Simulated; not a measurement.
A relaxation computed with an electronic-structure code, from input to last step.

```yaml
crystal:
  lattice:
    - [-4.0009104538, 4.0009104538, 0.0]
    - [-4.0009104538, 0.0, 4.0009104538]
    - [0.0, 4.0009104538, 4.0009104538]
  atoms:
    - { symbol: Pt, position: [0.0, 0.0, 0.0] }
    - { symbol: Pt, position: [0.5, 0.0, 0.0] }
    - { symbol: Au, position: [0.0, 0.5, 0.0] }
    - { symbol: Au, position: [0.0, 0.0, 0.5] }
    - { symbol: Au, position: [0.5, 0.5, 0.0] }
    - { symbol: Au, position: [0.5, 0.0, 0.5] }
    - { symbol: Pt, position: [0.0, 0.5, 0.5] }
    - { symbol: Pt, position: [0.5, 0.5, 0.5] }
basis:
  ecutwfc: 420
kpoints:
  mp_grid: { grid: [8, 8, 8] }
hamiltonian:
  xc: pbesol
scf:
  occupations: { method: gaussian, width: 0.1 }
output:
  forces: true
  stress: true
  eigenvalues: true
relax:
  adjacent_minimum: "off"
  f_tol: 0.015
  max_steps: 60
  cell: { stress_tol: 0.15 }
```

```bash
dft run input.yaml --threads 1 --pin off --max-ram 2560MiB --backend cpu --events-out ev --progress --plain --runs-dir out
```

All numbers below come from an electronic-structure code, DFT PBEsol, scalar-relativistic, plane waves, PAW.

Of 6 frames 5 are shown, positions in Å and forces in eV/Å; the SCF threshold varies from step to step. Steps run on the plane waves of an earlier cell, with a Pulay correction in the pressure. The basis is chosen afresh for the last frame, the zero of the energies, and at times for earlier ones too; energy and pressure step there, also at an unchanged geometry. The mark taken_back stands on steps that the optimiser undid.

```xyz
8
Lattice="-4.0009 4.0009 0.0000 -4.0009 0.0000 4.0009 0.0000 4.0009 4.0009" Properties=species:S:1:pos:R:3:forces:R:3 pbc="T T T" step=1 free_energy_over_end_meV_per_atom=0.58 pressure_GPa=-0.77
Pt    0.0000    0.0000    0.0000    0.0000    0.0000    0.0000
Pt   -2.0005    2.0005    0.0000    0.0000    0.0000    0.0000
Au   -2.0005    0.0000    2.0005    0.0000    0.0000    0.0000
Au    0.0000    2.0005    2.0005    0.0000    0.0000    0.0000
Au   -4.0009    2.0005    2.0005    0.0000    0.0000    0.0000
Au   -2.0005    4.0009    2.0005    0.0000    0.0000    0.0000
Pt   -2.0005    2.0005    4.0009    0.0000    0.0000    0.0000
Pt   -4.0009    4.0009    4.0009    0.0000    0.0000    0.0000
8
Lattice="-3.9729 3.9729 0.0000 -3.9729 0.0000 4.0118 0.0000 3.9729 4.0118" Properties=species:S:1:pos:R:3:forces:R:3 pbc="T T T" step=2 free_energy_over_end_meV_per_atom=0.71 pressure_GPa=1.83 taken_back
Pt    0.0000    0.0000    0.0000    0.0000    0.0000    0.0000
Pt   -1.9864    1.9864    0.0000    0.0000    0.0000    0.0000
Au   -1.9864    0.0000    2.0059    0.0000    0.0000    0.0000
Au    0.0000    1.9864    2.0059    0.0000    0.0000    0.0000
Au   -3.9729    1.9864    2.0059    0.0000    0.0000    0.0000
Au   -1.9864    3.9729    2.0059    0.0000    0.0000    0.0000
Pt   -1.9864    1.9864    4.0118    0.0000    0.0000    0.0000
Pt   -3.9729    3.9729    4.0118    0.0000    0.0000    0.0000
8
Lattice="-3.9872 3.9872 0.0000 -3.9872 0.0000 4.0122 0.0000 3.9872 4.0122" Properties=species:S:1:pos:R:3:forces:R:3 pbc="T T T" step=3 free_energy_over_end_meV_per_atom=0.14 pressure_GPa=0.13
Pt    0.0000    0.0000    0.0000    0.0000    0.0000    0.0000
Pt   -1.9936    1.9936    0.0000    0.0000    0.0000    0.0000
Au   -1.9936    0.0000    2.0061    0.0000    0.0000    0.0000
Au    0.0000    1.9936    2.0061    0.0000    0.0000    0.0000
Au   -3.9872    1.9936    2.0061    0.0000    0.0000    0.0000
Au   -1.9936    3.9872    2.0061    0.0000    0.0000    0.0000
Pt   -1.9936    1.9936    4.0122    0.0000    0.0000    0.0000
Pt   -3.9872    3.9872    4.0122    0.0000    0.0000    0.0000
8
Lattice="-3.9816 3.9816 0.0000 -3.9816 0.0000 4.0251 0.0000 3.9816 4.0251" Properties=species:S:1:pos:R:3:forces:R:3 pbc="T T T" step=4 free_energy_over_end_meV_per_atom=0.02 pressure_GPa=0.05
Pt    0.0000    0.0000    0.0000    0.0000    0.0000    0.0000
Pt   -1.9908    1.9908    0.0000    0.0000    0.0000    0.0000
Au   -1.9908    0.0000    2.0126    0.0000    0.0000    0.0000
Au    0.0000    1.9908    2.0126    0.0000    0.0000    0.0000
Au   -3.9816    1.9908    2.0126    0.0000    0.0000    0.0000
Au   -1.9908    3.9816    2.0126    0.0000    0.0000    0.0000
Pt   -1.9908    1.9908    4.0251    0.0000    0.0000    0.0000
Pt   -3.9816    3.9816    4.0251    0.0000    0.0000    0.0000
8
Lattice="-3.9765 3.9765 0.0000 -3.9765 0.0000 4.0365 0.0000 3.9765 4.0365" Properties=species:S:1:pos:R:3:forces:R:3 pbc="T T T" step=6 free_energy_over_end_meV_per_atom=0.00 pressure_GPa=0.00
Pt    0.0000    0.0000    0.0000    0.0000    0.0000    0.0000
Pt   -1.9882    1.9882    0.0000    0.0000    0.0000    0.0000
Au   -1.9882    0.0000    2.0183    0.0000    0.0000    0.0000
Au    0.0000    1.9882    2.0183    0.0000    0.0000    0.0000
Au   -3.9765    1.9882    2.0183    0.0000    0.0000    0.0000
Au   -1.9882    3.9765    2.0183    0.0000    0.0000    0.0000
Pt   -1.9882    1.9882    4.0365    0.0000    0.0000    0.0000
Pt   -3.9765    3.9765    4.0365    0.0000    0.0000    0.0000
```

The run took 3.3 min on 1 thread of AMD EPYC 7R43 64-Core Processor (Zen 3) (shared host), peak memory 0.81 GiB.

Spin–orbit coupling is left out, which can shift energies with elements as heavy as these.